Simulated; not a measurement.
The system is TeO2.

```
CELL_PARAMETERS angstrom
4.79600 0.00000 0.00000
0.00000 4.79600 0.00000
0.00000 0.00000 7.62600
ATOMIC_POSITIONS crystal
Te 0.52000 0.48000 0.75000
Te 0.98000 0.98000 0.50000
Te 0.48000 0.52000 0.25000
Te 0.02000 0.02000 0.00000
O 0.26800 0.14200 0.81800
O 0.35800 0.76800 0.06800
O 0.73200 0.85800 0.31800
O 0.64200 0.23200 0.56800
O 0.76800 0.35800 0.93200
O 0.85800 0.73200 0.68200
O 0.23200 0.64200 0.43200
O 0.14200 0.26800 0.18200
```

- Program: an electronic-structure code
- Task: single point
- Functional: PBEsol
- Potentials or basis: built-in PAW
- Cutoff: 420 eV (not typed: the program's choice for these potentials)
- k mesh: 6 × 6 × 4
- Occupations: fermi-dirac, width 0.05 eV
- Spin: no spin polarisation

On this cell: pressure -0.4 GPa; largest force 0.711 eV/Å; band gap on the k mesh 2.91 eV, indirect (least direct gap 2.92 eV).

The same run follows on a disturbed copy (atoms moved at random, drawn with an rms of 0.05 Å):

```
Te O
1.0
     4.79600    0.00000    0.00000
     0.00000    4.79600    0.00000
     0.00000    0.00000    7.62600
Te O
4 8
Direct
  0.52250 0.49306 0.75252
  0.97844 0.98501 0.49983
  0.47656 0.52533 0.25147
  0.01651 0.02398 0.00159
  0.26589 0.14031 0.81972
  0.35717 0.77136 0.06511
  0.72954 0.86020 0.32120
  0.63558 0.23063 0.57707
  0.76810 0.35567 0.93540
  0.85236 0.73102 0.67996
  0.23942 0.65349 0.43266
  0.14101 0.26207 0.18433
```

Question: What does the disturbed cell give?

Answer: The energy moves by +8.0 meV/atom; pressure -0.1 GPa; largest force 1.268 eV/Å; band gap on the k mesh 2.84 eV, indirect (least direct gap 2.86 eV).

Forces in eV/Å, atoms in the order of the input:
```
Te   0.280 -1.173  0.302
Te  -0.658 -0.262  0.332
Te  -0.188  0.344 -0.608
Te   0.415  0.129 -0.472
O   -0.512 -0.261 -0.134
O    0.685 -0.883  0.284
O    0.532  0.514 -0.250
O   -0.282  0.438 -0.443
O   -0.805  0.977 -0.078
O    0.827  0.587  0.043
O   -0.026 -0.424  0.429
O   -0.270  0.013  0.595
```

Stress tensor (GPa, compression positive):
```
 0.71 -0.01 -0.38
-0.01  0.01  0.75
-0.38  0.75 -0.95
```

Caveats: spin-orbit coupling is left out, which moves the levels of the heavy elements; the PAW data sets come from PBE, with cores solved anew for the run's functional, which leaves a small shift of forces and pressure.

A k mesh can miss the band edges.

Run times: of two timed runs behind this (PBEsol single point; inputs of 12 atoms), the shorter took 9.8 s of wall time and the longer 40 s, on 4 threads of Arm Neoverse V1. Launch command: `dft run input.yaml --threads 4 --pin off --max-ram 11264MiB --backend cpu --events-out ev --progress --plain --runs-dir out`. The hosts were shared with other jobs. The program was a development build.
